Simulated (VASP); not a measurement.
# TiH2 (I4/mmm) in VASP: further runs, part 2 of 7

VASP 6.6.1. The steps go on from the part before.

### 12 Equation of state, PBE, 7.47 Å³/atom

INCAR reads:

```
SYSTEM = TiH2
PREC = Accurate
ENCUT = 250
EDIFF = 1E-6
ISMEAR = -1
SIGMA = 0.15
LREAL = .FALSE.
LASPH = .TRUE.
NELM = 100
ALGO = Normal
ISIF = 2
LWAVE = .FALSE.
LCHARG = .FALSE.
GGA = PE
ADDGRID = .FALSE.
```

KPOINTS reads:

```
regular mesh
0
G
  5 5 5
  0 0 0
```

POSCAR reads:

```
TiH2
1.0
   -1.6123079588      1.6123079588      2.1546251362
    1.6123079588     -1.6123079588      2.1546251362
    1.6123079588      1.6123079588     -2.1546251362
Ti H
1 2
Direct
    0.0000000000      0.0000000000      0.0000000000
    0.2500000000      0.7500000000      0.5000000000
    0.7500000000      0.2500000000      0.5000000000
```

Potentials or basis: VASP PAW PBE potentials, release 64 (Ti_sv, H).

Started as:

```sh
$ cat potpaw_PBE.64/Ti_sv/POTCAR potpaw_PBE.64/H/POTCAR > POTCAR
$ mpirun -np 1 vasp_std > vasp.out
```

Wall time 2.6 s (1 thread of AMD EPYC 7R13 (Zen 3), shared host); peak memory 0.08 GiB.

The run converged, but a check on its numbers failed (symmetry, net force, bounds or a known fault of this set-up), so they aren't taken as properties of the crystal.

Caveat: the k mesh is coarse (spacing up to 0.55 Å⁻¹), so the values aren't converged; the cutoff lies under the usual one of these potentials, so the numbers hold a large basis-set error.

### 13 Equation of state, PBE, 7.03 Å³/atom

Changes to INCAR since step 12:

```diff
@@ -2,3 +2,3 @@
 PREC = Accurate
-ENCUT = 250
+ENCUT = 400
 EDIFF = 1E-6
```

KPOINTS reads:

```
regular mesh
0
G
  4 4 4
  0 0 0
```

POSCAR reads:

```
TiH2
1.0
   -1.5803726348      1.5803726348      2.1119480214
    1.5803726348     -1.5803726348      2.1119480214
    1.5803726348      1.5803726348     -2.1119480214
Ti H
1 2
Direct
    0.0000000000      0.0000000000      0.0000000000
    0.2500000000      0.7500000000      0.5000000000
    0.7500000000      0.2500000000      0.5000000000
```

Started as:

```sh
$ cat potpaw_PBE.64/Ti_sv/POTCAR potpaw_PBE.64/H/POTCAR > POTCAR
$ mpirun -np 1 vasp_std > vasp.out
```

It took 3.1 s on 1 thread of AMD EPYC 7R13 (Zen 3), shared host; peak memory 0.09 GiB.

The run converged, but some of its settings lie outside the range that counts as converged, so its numbers aren't taken as properties of the crystal.

Results:

| Property | Result |
| --- | --- |
| Free energy | -16.0980 eV |
| Pressure | 2.5 GPa |
| Band gap on the k mesh | none (metal or under the smearing width) |

Caveat: the k mesh is coarse (spacing up to 0.70 Å⁻¹), so the values aren't converged.

### 14 Equation of state, PBE, 7.47 Å³/atom

INCAR is that of step 13.

KPOINTS is that of step 13.

POSCAR reads:

```
TiH2
1.0
   -1.6123079588      1.6123079588      2.1546251362
    1.6123079588     -1.6123079588      2.1546251362
    1.6123079588      1.6123079588     -2.1546251362
Ti H
1 2
Direct
    0.0000000000      0.0000000000      0.0000000000
    0.2500000000      0.7500000000      0.5000000000
    0.7500000000      0.2500000000      0.5000000000
```

Started as:

```sh
$ cat potpaw_PBE.64/Ti_sv/POTCAR potpaw_PBE.64/H/POTCAR > POTCAR
$ mpirun -np 1 vasp_std > vasp.out
```

Wall time 3 s (1 thread of AMD EPYC 7R13 (Zen 3), shared host); peak memory 0.09 GiB.

The run converged, but some of its settings lie outside the range that counts as converged, so its numbers aren't taken as properties of the crystal.

What came out:

```
Free energy            : -16.0967 eV
Pressure               : -5.6 GPa
Band gap on the k mesh : none (metal or under the smearing width)
```

Caveat: the k mesh is coarse (spacing up to 0.69 Å⁻¹), so the values aren't converged.

### 15 Equation of state, PBE, 7.03 Å³/atom

Changes to INCAR since step 14:

```diff
@@ -2,3 +2,3 @@
 PREC = Accurate
-ENCUT = 400
+ENCUT = 300
 EDIFF = 1E-6
```

KPOINTS reads:

```
regular mesh
0
G
  5 5 5
  0 0 0
```

POSCAR reads:

```
TiH2
1.0
   -1.5803726348      1.5803726348      2.1119480214
    1.5803726348     -1.5803726348      2.1119480214
    1.5803726348      1.5803726348     -2.1119480214
Ti H
1 2
Direct
    0.0000000000      0.0000000000      0.0000000000
    0.2500000000      0.7500000000      0.5000000000
    0.7500000000      0.2500000000      0.5000000000
```

Potentials or basis: VASP PAW PBE potentials, release 64 (Ti_sv, H).

Started as:

```sh
$ cat potpaw_PBE.64/Ti_sv/POTCAR potpaw_PBE.64/H/POTCAR > POTCAR
$ mpirun -np 1 vasp_std > vasp.out
```

Wall time 3.1 s (1 thread of AMD EPYC 7R13 (Zen 3), shared host); peak memory 0.08 GiB.

These settings aren't checked as converged: the numbers below hold their error.

Results:

| Property | Result |
| --- | --- |
| Free energy | -16.0823 eV |
| Band gap on the k mesh | none (metal or under the smearing width) |

Caveat: the k mesh is coarse (spacing up to 0.56 Å⁻¹), so the values aren't converged; the cutoff is under 1.25 times the usual one of these potentials, so pressure, stress and relaxed cells hold a basis-set (Pulay) error.

### 16 Equation of state, PBE, 7.47 Å³/atom

INCAR is that of step 15.

KPOINTS is that of step 15.

POSCAR reads:

```
TiH2
1.0
   -1.6123079588      1.6123079588      2.1546251362
    1.6123079588     -1.6123079588      2.1546251362
    1.6123079588      1.6123079588     -2.1546251362
Ti H
1 2
Direct
    0.0000000000      0.0000000000      0.0000000000
    0.2500000000      0.7500000000      0.5000000000
    0.7500000000      0.2500000000      0.5000000000
```

Started as:

```sh
$ cat potpaw_PBE.64/Ti_sv/POTCAR potpaw_PBE.64/H/POTCAR > POTCAR
$ mpirun -np 1 vasp_std > vasp.out
```

It took 3.1 s on 1 thread of AMD EPYC 7R13 (Zen 3), shared host; peak memory 0.08 GiB.

These settings aren't checked as converged: the numbers below hold their error.

What came out:

| Property | Result |
| --- | --- |
| Free energy | -16.0768 eV |
| Band gap on the k mesh | none (metal or under the smearing width) |

Caveat: the k mesh is coarse (spacing up to 0.55 Å⁻¹), so the values aren't converged; the cutoff is under 1.25 times the usual one of these potentials, so pressure, stress and relaxed cells hold a basis-set (Pulay) error.

### 17 Equation of state, PBE, 7.03 Å³/atom

Changes to INCAR since step 16:

```diff
@@ -2,3 +2,3 @@
 PREC = Accurate
-ENCUT = 300
+ENCUT = 500
 EDIFF = 1E-6
```

KPOINTS reads:

```
regular mesh
0
G
  4 4 4
  0 0 0
```

POSCAR reads:

```
TiH2
1.0
   -1.5803726348      1.5803726348      2.1119480214
    1.5803726348     -1.5803726348      2.1119480214
    1.5803726348      1.5803726348     -2.1119480214
Ti H
1 2
Direct
    0.0000000000      0.0000000000      0.0000000000
    0.2500000000      0.7500000000      0.5000000000
    0.7500000000      0.2500000000      0.5000000000
```

Started as:

```sh
$ cat potpaw_PBE.64/Ti_sv/POTCAR potpaw_PBE.64/H/POTCAR > POTCAR
$ mpirun -np 1 vasp_std > vasp.out
```

Run time: 4.2 s. Hardware: 1 thread of AMD EPYC 7R13 (Zen 3), shared host; peak memory 0.1 GiB.

The run converged, but some of its settings lie outside the range that counts as converged, so its numbers aren't taken as properties of the crystal.

What came out:

```yaml
Free_energy: -16.1128 eV
Pressure: 3.6 GPa
Band_gap_on_the_k_mesh: none (metal or under the smearing width)
```

Caveat: the k mesh is coarse (spacing up to 0.70 Å⁻¹), so the values aren't converged.

### 18 Equation of state, PBE, 7.47 Å³/atom

INCAR is that of step 17.

KPOINTS is that of step 17.

POSCAR reads:

```
TiH2
1.0
   -1.6123079588      1.6123079588      2.1546251362
    1.6123079588     -1.6123079588      2.1546251362
    1.6123079588      1.6123079588     -2.1546251362
Ti H
1 2
Direct
    0.0000000000      0.0000000000      0.0000000000
    0.2500000000      0.7500000000      0.5000000000
    0.7500000000      0.2500000000      0.5000000000
```

Potentials or basis: VASP PAW PBE potentials, release 64 (Ti_sv, H).

Started as:

```sh
$ cat potpaw_PBE.64/Ti_sv/POTCAR potpaw_PBE.64/H/POTCAR > POTCAR
$ mpirun -np 1 vasp_std > vasp.out
```

Run time: 4.4 s. Hardware: 1 thread of AMD EPYC 7R13 (Zen 3), shared host; peak memory 0.1 GiB.

These settings aren't checked as converged: the numbers below hold their error.

Results:

* Free energy: -16.1093 eV
* Pressure: -4.6 GPa
* Band gap on the k mesh: none (metal or under the smearing width)

Caveat: the k mesh is coarse (spacing up to 0.69 Å⁻¹), so the values aren't converged.

### 19 Equation of state, PBE, 7.03 Å³/atom

Changes to INCAR since step 18:

```diff
@@ -2,3 +2,3 @@
 PREC = Accurate
-ENCUT = 500
+ENCUT = 350
 EDIFF = 1E-6
```

KPOINTS reads:

```
regular mesh
0
G
  5 5 5
  0 0 0
```

POSCAR reads:

```
TiH2
1.0
   -1.5803726348      1.5803726348      2.1119480214
    1.5803726348     -1.5803726348      2.1119480214
    1.5803726348      1.5803726348     -2.1119480214
Ti H
1 2
Direct
    0.0000000000      0.0000000000      0.0000000000
    0.2500000000      0.7500000000      0.5000000000
    0.7500000000      0.2500000000      0.5000000000
```

Started as:

```sh
$ cat potpaw_PBE.64/Ti_sv/POTCAR potpaw_PBE.64/H/POTCAR > POTCAR
$ mpirun -np 1 vasp_std > vasp.out
```

It took 3.5 s on 1 thread of AMD EPYC 7R13 (Zen 3), shared host; peak memory 0.09 GiB.

The run converged, but some of its settings lie outside the range that counts as converged, so its numbers aren't taken as properties of the crystal.

What came out:

```yaml
Free_energy: -16.0914 eV
Pressure: 1.9 GPa
Band_gap_on_the_k_mesh: none (metal or under the smearing width)
```

Caveat: the k mesh is coarse (spacing up to 0.56 Å⁻¹), so the values aren't converged.

### 20 Equation of state, PBE, 7.47 Å³/atom

INCAR is that of step 19.

KPOINTS is that of step 19.

POSCAR reads:

```
TiH2
1.0
   -1.6123079588      1.6123079588      2.1546251362
    1.6123079588     -1.6123079588      2.1546251362
    1.6123079588      1.6123079588     -2.1546251362
Ti H
1 2
Direct
    0.0000000000      0.0000000000      0.0000000000
    0.2500000000      0.7500000000      0.5000000000
    0.7500000000      0.2500000000      0.5000000000
```

Started as:

```sh
$ cat potpaw_PBE.64/Ti_sv/POTCAR potpaw_PBE.64/H/POTCAR > POTCAR
$ mpirun -np 1 vasp_std > vasp.out
```

Wall time 3.5 s (1 thread of AMD EPYC 7R13 (Zen 3), shared host); peak memory 0.09 GiB.

These settings aren't checked as converged: the numbers below hold their error.

Results:

```
Free energy            : -16.0887 eV
Pressure               : -6.1 GPa
Band gap on the k mesh : none (metal or under the smearing width)
```

Caveat: the k mesh is coarse (spacing up to 0.55 Å⁻¹), so the values aren't converged.

### 21 Equation of state, PBE, 7.03 Å³/atom

Changes to INCAR since step 20:

```diff
@@ -2,3 +2,3 @@
 PREC = Accurate
-ENCUT = 350
+ENCUT = 600
 EDIFF = 1E-6
```

KPOINTS reads:

```
regular mesh
0
G
  4 4 4
  0 0 0
```

POSCAR reads:

```
TiH2
1.0
   -1.5803726348      1.5803726348      2.1119480214
    1.5803726348     -1.5803726348      2.1119480214
    1.5803726348      1.5803726348     -2.1119480214
Ti H
1 2
Direct
    0.0000000000      0.0000000000      0.0000000000
    0.2500000000      0.7500000000      0.5000000000
    0.7500000000      0.2500000000      0.5000000000
```

Potentials or basis: VASP PAW PBE potentials, release 64 (Ti_sv, H).

Started as:

```sh
$ cat potpaw_PBE.64/Ti_sv/POTCAR potpaw_PBE.64/H/POTCAR > POTCAR
$ mpirun -np 1 vasp_std > vasp.out
```

It took 5.8 s on 1 thread of AMD EPYC 7R13 (Zen 3), shared host; peak memory 0.12 GiB.

The run converged, but some of its settings lie outside the range that counts as converged, so its numbers aren't taken as properties of the crystal.

Results:

```yaml
Free_energy: -16.1148 eV
Pressure: 3.8 GPa
Band_gap_on_the_k_mesh: none (metal or under the smearing width)
```

Caveat: the k mesh is coarse (spacing up to 0.70 Å⁻¹), so the values aren't converged.

### 22 Equation of state, PBE, 7.47 Å³/atom

INCAR is that of step 21.

KPOINTS is that of step 21.

POSCAR reads:

```
TiH2
1.0
   -1.6123079588      1.6123079588      2.1546251362
    1.6123079588     -1.6123079588      2.1546251362
    1.6123079588      1.6123079588     -2.1546251362
Ti H
1 2
Direct
    0.0000000000      0.0000000000      0.0000000000
    0.2500000000      0.7500000000      0.5000000000
    0.7500000000      0.2500000000      0.5000000000
```

Started as:

```sh
$ cat potpaw_PBE.64/Ti_sv/POTCAR potpaw_PBE.64/H/POTCAR > POTCAR
$ mpirun -np 1 vasp_std > vasp.out
```

Run time: 5.7 s. Hardware: 1 thread of AMD EPYC 7R13 (Zen 3), shared host; peak memory 0.12 GiB.

These settings aren't checked as converged: the numbers below hold their error.

Results:

```
Free energy            : -16.1113 eV
Pressure               : -4.5 GPa
Band gap on the k mesh : none (metal or under the smearing width)
```

Caveat: the k mesh is coarse (spacing up to 0.69 Å⁻¹), so the values aren't converged.

### 23 Equation of state, PBE, 7.03 Å³/atom

Changes to INCAR since step 22:

```diff
@@ -2,3 +2,3 @@
 PREC = Accurate
-ENCUT = 600
+ENCUT = 400
 EDIFF = 1E-6
```

KPOINTS reads:

```
regular mesh
0
G
  5 5 5
  0 0 0
```

POSCAR reads:

```
TiH2
1.0
   -1.5803726348      1.5803726348      2.1119480214
    1.5803726348     -1.5803726348      2.1119480214
    1.5803726348      1.5803726348     -2.1119480214
Ti H
1 2
Direct
    0.0000000000      0.0000000000      0.0000000000
    0.2500000000      0.7500000000      0.5000000000
    0.7500000000      0.2500000000      0.5000000000
```

Started as:

```sh
$ cat potpaw_PBE.64/Ti_sv/POTCAR potpaw_PBE.64/H/POTCAR > POTCAR
$ mpirun -np 1 vasp_std > vasp.out
```

Wall time 3.6 s (1 thread of AMD EPYC 7R13 (Zen 3), shared host); peak memory 0.09 GiB.

The run converged, but some of its settings lie outside the range that counts as converged, so its numbers aren't taken as properties of the crystal.

Results:

```
Free energy            : -16.1043 eV
Pressure               : 2.5 GPa
Band gap on the k mesh : none (metal or under the smearing width)
```

Caveat: the k mesh is coarse (spacing up to 0.56 Å⁻¹), so the values aren't converged.

### 24 Equation of state, PBE, 7.47 Å³/atom

INCAR is that of step 23.

KPOINTS is that of step 23.

POSCAR reads:

```
TiH2
1.0
   -1.6123079588      1.6123079588      2.1546251362
    1.6123079588     -1.6123079588      2.1546251362
    1.6123079588      1.6123079588     -2.1546251362
Ti H
1 2
Direct
    0.0000000000      0.0000000000      0.0000000000
    0.2500000000      0.7500000000      0.5000000000
    0.7500000000      0.2500000000      0.5000000000
```

Potentials or basis: VASP PAW PBE potentials, release 64 (Ti_sv, H).

Started as:

```sh
$ cat potpaw_PBE.64/Ti_sv/POTCAR potpaw_PBE.64/H/POTCAR > POTCAR
$ mpirun -np 1 vasp_std > vasp.out
```

It took 3.6 s on 1 thread of AMD EPYC 7R13 (Zen 3), shared host; peak memory 0.09 GiB.

The run converged, but some of its settings lie outside the range that counts as converged, so its numbers aren't taken as properties of the crystal.

What came out:

```yaml
Free_energy: -16.1031 eV
Pressure: -5.5 GPa
Band_gap_on_the_k_mesh: none (metal or under the smearing width)
```

Caveat: the k mesh is coarse (spacing up to 0.55 Å⁻¹), so the values aren't converged.

### 25 Equation of state, PBE, 7.03 Å³/atom

Changes to INCAR since step 24:

```diff
@@ -2,3 +2,3 @@
 PREC = Accurate
-ENCUT = 400
+ENCUT = 500
 EDIFF = 1E-6
```

KPOINTS is that of step 24.

POSCAR reads:

```
TiH2
1.0
   -1.5803726348      1.5803726348      2.1119480214
    1.5803726348     -1.5803726348      2.1119480214
    1.5803726348      1.5803726348     -2.1119480214
Ti H
1 2
Direct
    0.0000000000      0.0000000000      0.0000000000
    0.2500000000      0.7500000000      0.5000000000
    0.7500000000      0.2500000000      0.5000000000
```

Started as:

```sh
$ cat potpaw_PBE.64/Ti_sv/POTCAR potpaw_PBE.64/H/POTCAR > POTCAR
$ mpirun -np 1 vasp_std > vasp.out
```

Run time: 4.8 s. Hardware: 1 thread of AMD EPYC 7R13 (Zen 3), shared host; peak memory 0.11 GiB.

These settings aren't checked as converged: the numbers below hold their error.

What came out:

```yaml
Free_energy: -16.1190 eV
Pressure: 3.6 GPa
Band_gap_on_the_k_mesh: none (metal or under the smearing width)
```

Caveat: the k mesh is coarse (spacing up to 0.56 Å⁻¹), so the values aren't converged.

### 26 Equation of state, PBE, 7.47 Å³/atom

INCAR is that of step 25.

KPOINTS is that of step 25.

POSCAR reads:

```
TiH2
1.0
   -1.6123079588      1.6123079588      2.1546251362
    1.6123079588     -1.6123079588      2.1546251362
    1.6123079588      1.6123079588     -2.1546251362
Ti H
1 2
Direct
    0.0000000000      0.0000000000      0.0000000000
    0.2500000000      0.7500000000      0.5000000000
    0.7500000000      0.2500000000      0.5000000000
```

Started as:

```sh
$ cat potpaw_PBE.64/Ti_sv/POTCAR potpaw_PBE.64/H/POTCAR > POTCAR
$ mpirun -np 1 vasp_std > vasp.out
```

Run time: 4.8 s. Hardware: 1 thread of AMD EPYC 7R13 (Zen 3), shared host; peak memory 0.11 GiB.

These settings aren't checked as converged: the numbers below hold their error.

Results:

```
Free energy            : -16.1160 eV
Pressure               : -4.6 GPa
Band gap on the k mesh : none (metal or under the smearing width)
```

Caveat: the k mesh is coarse (spacing up to 0.55 Å⁻¹), so the values aren't converged.

### 27 Equation of state, PBE, 7.03 Å³/atom

Changes to INCAR since step 26:

```diff
@@ -2,3 +2,3 @@
 PREC = Accurate
-ENCUT = 500
+ENCUT = 600
 EDIFF = 1E-6
```

KPOINTS is that of step 26.

POSCAR reads:

```
TiH2
1.0
   -1.5803726348      1.5803726348      2.1119480214
    1.5803726348     -1.5803726348      2.1119480214
    1.5803726348      1.5803726348     -2.1119480214
Ti H
1 2
Direct
    0.0000000000      0.0000000000      0.0000000000
    0.2500000000      0.7500000000      0.5000000000
    0.7500000000      0.2500000000      0.5000000000
```

Potentials or basis: VASP PAW PBE potentials, release 64 (Ti_sv, H).

Started as:

```sh
$ cat potpaw_PBE.64/Ti_sv/POTCAR potpaw_PBE.64/H/POTCAR > POTCAR
$ mpirun -np 1 vasp_std > vasp.out
```

It took 7.9 s on 1 thread of AMD EPYC 7R13 (Zen 3), shared host; peak memory 0.13 GiB.

These settings aren't checked as converged: the numbers below hold their error.

What came out:

```yaml
Free_energy: -16.1213 eV
Pressure: 3.8 GPa
Band_gap_on_the_k_mesh: none (metal or under the smearing width)
```

Caveat: the k mesh is coarse (spacing up to 0.56 Å⁻¹), so the values aren't converged.

### 28 Equation of state, PBE, 7.47 Å³/atom

INCAR is that of step 27.

KPOINTS is that of step 27.

POSCAR reads:

```
TiH2
1.0
   -1.6123079588      1.6123079588      2.1546251362
    1.6123079588     -1.6123079588      2.1546251362
    1.6123079588      1.6123079588     -2.1546251362
Ti H
1 2
Direct
    0.0000000000      0.0000000000      0.0000000000
    0.2500000000      0.7500000000      0.5000000000
    0.7500000000      0.2500000000      0.5000000000
```

Started as:

```sh
$ cat potpaw_PBE.64/Ti_sv/POTCAR potpaw_PBE.64/H/POTCAR > POTCAR
$ mpirun -np 1 vasp_std > vasp.out
```

Run time: 7.8 s. Hardware: 1 thread of AMD EPYC 7R13 (Zen 3), shared host; peak memory 0.13 GiB.

These settings aren't checked as converged: the numbers below hold their error.

Results:

- Free energy: -16.1179 eV
- Pressure: -4.4 GPa
- Band gap on the k mesh: none (metal or under the smearing width)

Caveat: the k mesh is coarse (spacing up to 0.55 Å⁻¹), so the values aren't converged.

### 29 Equation of state, PBE, 7.03 Å³/atom

Changes to INCAR since step 28:

```diff
@@ -2,3 +2,3 @@
 PREC = Accurate
-ENCUT = 600
+ENCUT = 250
 EDIFF = 1E-6
```

KPOINTS reads:

```
regular mesh
0
G
  8 8 8
  0 0 0
```

POSCAR reads:

```
TiH2
1.0
   -1.5803726348      1.5803726348      2.1119480214
    1.5803726348     -1.5803726348      2.1119480214
    1.5803726348      1.5803726348     -2.1119480214
Ti H
1 2
Direct
    0.0000000000      0.0000000000      0.0000000000
    0.2500000000      0.7500000000      0.5000000000
    0.7500000000      0.2500000000      0.5000000000
```

Started as:

```sh
$ cat potpaw_PBE.64/Ti_sv/POTCAR potpaw_PBE.64/H/POTCAR > POTCAR
$ mpirun -np 1 vasp_std > vasp.out
```

Run time: 5.1 s. Hardware: 1 thread of AMD EPYC 7R13 (Zen 3), shared host; peak memory 0.08 GiB.

The run converged, but a check on its numbers failed (symmetry, net force, bounds or a known fault of this set-up), so they aren't taken as properties of the crystal.

Caveat: the cutoff lies under the usual one of these potentials, so the numbers hold a large basis-set error.

(Continued in part 3 of 7.)
